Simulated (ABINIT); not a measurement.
Crystal: LaN.

```
CELL_PARAMETERS angstrom
4.45848 0.00000 0.00000
0.00000 4.45848 0.00000
0.00000 0.00000 3.75611
ATOMIC_POSITIONS crystal
La 0.00000 0.50000 0.73851
La 0.50000 0.00000 0.26149
N 0.00000 0.00000 0.00000
N 0.50000 0.50000 0.00000
```

The cell comes from a database or a generator and needn't be the stable form of this composition.

* Program: ABINIT 10.8.3 (patched build)
* Task: relaxation of cell and atoms
* Functional: PBEsol
* Potentials or basis: JTH PAW PBE v2.0
* Cutoff: 707 eV
* k mesh: 4 × 4 × 5
* Occupations: fermi-dirac, width 0.05 eV
* Spin: no spin polarisation

At the start: pressure -3.3 GPa; volume 18.67 Å³/atom.

Problem. How do energy, volume and symmetry change on relaxing?

Solution. Over 11 steps the energy falls by 10.9 meV/atom and the volume is 17.55 Å³/atom (-6.0 %); space group P4/nmm (No. 129, to 0.05 Å).

The path:
| step | energy change (eV) | largest force (eV/Å) | pressure (GPa) | volume (Å³) |
| --- | --- | --- | --- | --- |
| 1 | 0.0000 | 0.0676 | -3.34 | 74.66 |
| 2 | -0.0134 | 0.0606 | -2.19 | 73.90 |
| 3 | -0.0241 | 0.2781 | -0.03 | 72.48 |
| 4 | -0.0258 | 0.2707 | 0.07 | 72.30 |
| 5 | -0.0402 | 0.0199 | 0.54 | 70.34 |
| 6 | -0.0414 | 0.0269 | 0.13 | 70.45 |
| 7 | -0.0425 | 0.0626 | -0.25 | 70.50 |
| 8 | -0.0432 | 0.0578 | -0.31 | 70.41 |
| 9 | -0.0436 | 0.0247 | -0.16 | 70.27 |
| 10 | -0.0437 | 0.0041 | -0.03 | 70.21 |
| 11 | -0.0437 | 0.0001 | 0.00 | 70.20 |

Final structure:
```yaml
crystal:
  lattice:
    - [4.40281, 0.00000, 0.00000]
    - [0.00000, 4.40281, 0.00000]
    - [0.00000, 0.00000, 3.62150]
  atoms:
    - { symbol: La, position: [0.00000, 0.50000, 0.72286] }
    - { symbol: La, position: [0.50000, 0.00000, 0.27714] }
    - { symbol: N, position: [0.00000, 0.00000, 0.00000] }
    - { symbol: N, position: [0.50000, 0.50000, 0.00000] }
```

Caveat: the PAW data sets were made with another functional, which shifts forces and pressure a little.

Run time: a run of the PBEsol cell relaxation behind this (4 atoms in its input) took 12 min on one thread of Arm Neoverse V1. The command was `abinit run.abi > log 2>&1`. The host was shared, so the time is rough.
